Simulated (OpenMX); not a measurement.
SiOs:

```
CELL_PARAMETERS angstrom
2.93779 0.00000 0.00000
0.00000 2.93779 0.00000
0.00000 0.00000 2.93779
ATOMIC_POSITIONS crystal
Os 0.00000 0.00000 0.00000
Si 0.50000 0.50000 0.50000
```

The cell comes from a database or a generator and needn't be the stable form of this composition.

* Program: OpenMX 3.8.5
* Task: single point
* Functional: PBE
* Potentials or basis: OpenMX 2013 PBE set, Os7.0-s3p2d2f1, Si7.0-s2p2d1, grid cutoff 350 Ry
* k mesh: 9 × 9 × 9
* Occupations: fermi-dirac, width 0.05 eV
* Spin: no spin polarisation

On this cell: pressure 8.8 GPa; largest force zero by symmetry; band gap on the k mesh none (metal or under the smearing width).

The same run follows on a disturbed copy (atoms moved at random, drawn with an rms of 0.05 Å):

```xyz
2
Lattice="2.9378 0.0000 0.0000 0.0000 2.9378 0.0000 0.0000 0.0000 2.9378" Properties=species:S:1:pos:R:3 pbc="T T T"
Os    0.0103   -0.0349    0.0707
Si    1.4818    1.4317    1.4647
```

Task: What does the disturbed cell give?

Result: The energy (extrapolated to zero smearing) moves by +8.9 meV/atom; pressure 9.4 GPa; largest force 0.480 eV/Å; band gap on the k mesh none (metal or under the smearing width).

Forces in eV/Å, atoms in the order of the input:
```
Os   0.019 -0.016 -0.480
Si  -0.017  0.015  0.478
```

Caveats: the basis of atomic orbitals isn't converged, which shifts pressures, moduli and gaps.

Time and hardware: two timed runs behind this (PBE single point; inputs of 2 atoms) took 1.9 min of wall time each, on one thread of Arm Neoverse V2. Launch command: `openmx SiOs.dat -nt 1 > SiOs.std`. The hosts were shared with other jobs, which can slow a run.
